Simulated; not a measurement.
A plane-wave DFT run (scalar-relativistic PAW potentials unless the input names others): input and command.

```yaml
crystal:
  lattice:
    - [3.4048722488, 0.0, 0.0]
    - [-1.7024361244, 2.9487058642, 0.0]
    - [0.0, 0.0, 5.052827]
  atoms:
    - { symbol: Mg, position: [0.3333333333, 0.6666666667, 0.49674], spin: 2.0 }
    - { symbol: Zn, position: [0.6666666667, 0.3333333333, 0.003184] }
    - { symbol: O, position: [0.3333333333, 0.6666666667, 0.882732] }
    - { symbol: O, position: [0.6666666667, 0.3333333333, 0.389344] }
basis:
  ecutwfc: 420
kpoints:
  mp_grid: { grid: [9, 9, 6] }
hamiltonian:
  xc: pbesol
scf:
  occupations: { method: gaussian, width: 0.05 }
  max_iter: 80
output:
  forces: true
  eigenvalues: true
  stress: true
```

```bash
dft run input.yaml --threads 1 --pin off --max-ram 1228MiB --backend cpu --events-out ev --progress --plain --runs-dir out
```

Q: What will the program do with this input?

A: The program refuses it, because of a moment without spin polarisation (crystal.atoms[0].spin: not typed → 2.0). Without that key it is accepted.

Abridged log:
```
Error: inconsistent input (magnetization.spin_polarized): false but per-atom `spin:`, `per_species`, `initial_magnetization`, `magnetic_field`, or `spin_locking` is set
```